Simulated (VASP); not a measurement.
Runs of VASP 6.6.1 on TiH. All rows change the cell; the cell of one of them follows. The structure is tetragonal, space group I4/mmm (No. 139). The conventional cell has a = 2.930 Å, b = 2.930 Å, c = 4.019 Å, α = 90.00°, β = 90.00°, γ = 90.00°. Around Ti (site symmetry 4/mmm) lie 6 H at 2.01 to 2.07 Å. Around H (site symmetry 4/mmm) lie 6 Ti at 2.01 to 2.07 Å. The cell comes from a database or a generator and needn't be the stable form of this composition.

```csv
cell,further INCAR settings,gap on the mesh (eV),pressure (GPa)
"strain along c alone, the other axes held, atoms relaxed: -3.0 %",ALGO = Fast; EDIFF = 1e-06; NBANDS = 21,none,4.7
"strain along c alone, the other axes held, atoms relaxed: +4.5 %",ALGO = Fast; EDIFF = 1e-06; NBANDS = 21,none,(a)
the same crystal in its conventional cell,ALGO = Fast; EDIFF = 1e-07; NBANDS = 21,none,-0.2
"strain along c alone, the other axes held, atoms relaxed: -1.5 %",ALGO = Fast; EDIFF = 1e-07; NBANDS = 21,none,2.2
```

Alike in all rows: task single point; level PBEsol; potentials or basis VASP PAW PBE potentials, release 64 (Ti_sv, H); no spin polarisation; k mesh 14 × 14 × 10; cutoff (eV) 520; smearing gaussian 0.1 eV.

Problem. Estimate the missing entries.

Solution. (a) -6.2.

Caveats: the PAW data sets were made with another functional, which shifts forces and pressure a little; the run breaks the cell's symmetry a little (some runs).

A gap of «none» marks a metal or a gap under the smearing width.

Timing: 4 timed runs behind this (PBEsol single point; inputs of 4 atoms) took 2.1 to 3.7 min of wall time each, on one MPI rank of Intel Xeon 6975P-C (Granite Rapids). Launch command: `mpirun -np 1 vasp_std > vasp.out`. The hosts were shared with other jobs.
